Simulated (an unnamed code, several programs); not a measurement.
BeSiP2 (I-42d) from a database structure, relaxed with r2SCAN in the unnamed code (plane waves, PAW): it is tetragonal, I-42d (No. 122); conventional cell a = 5.116 Å, c = 10.202 Å, 16.69 Å³ an atom. Be is surrounded by 4 P at 2.17 Å; Si is surrounded by 4 P at 2.25 Å; P is surrounded by 2 Be at 2.17 Å and 2 Si at 2.25 Å. The cell was then scaled with its shape and fractional coordinates held, which makes it stiffer than a relaxed compression. Calculated for a static, non-magnetic cell.

```
V (Å³/atom)  E (meV/atom)
     15.688         21.99
     16.689          0.00
     17.190          4.63
     17.690         17.73
```

Problem. Pass a cubic E = c₀ + c₁u + c₂u² + c₃u³, with u = V − 16.814 Å³, through these points.

Solution. c₀ = 0.28, c₁ = +4.658, c₂ = 19.102, c₃ = -1.9166 (meV and Å³).

Problem. Where is the minimum, and what bulk modulus follows?

Solution. dE/du = 0 at u = -0.120, so V₀ = 16.69 Å³. B = V₀ d²E/dV² = 16.69 × (2c₂ + 6c₃u) = 16.69 × 39.580 = 661 meV/Å³, and 1 meV/Å³ is 0.16022 GPa: 106 GPa. A third-order Birch-Murnaghan fit to all five points gives 16.69 Å³ and 105 GPa.

Problem. Predict the energy and the pressure at the withheld volume, 16.188 Å³.

Solution. With u = -0.626: E ≈ 5.32 meV and P = −dE/dV ≈ +3.45 GPa. The run gives 5.25 meV and, from its stress, +3.42 GPa.

Time and hardware: 5 of the runs behind this (r2SCAN single point; inputs of 8 atoms) needed 10 to 12 s of wall time each (median 10 s), on 2 threads of Arm Neoverse V1. Launch command: `dft run input.yaml --threads 2 --pin off --max-ram 3686MiB --backend cpu --events-out ev --progress --plain --runs-dir out`. The hosts were shared with other jobs. The unnamed code was a development build.
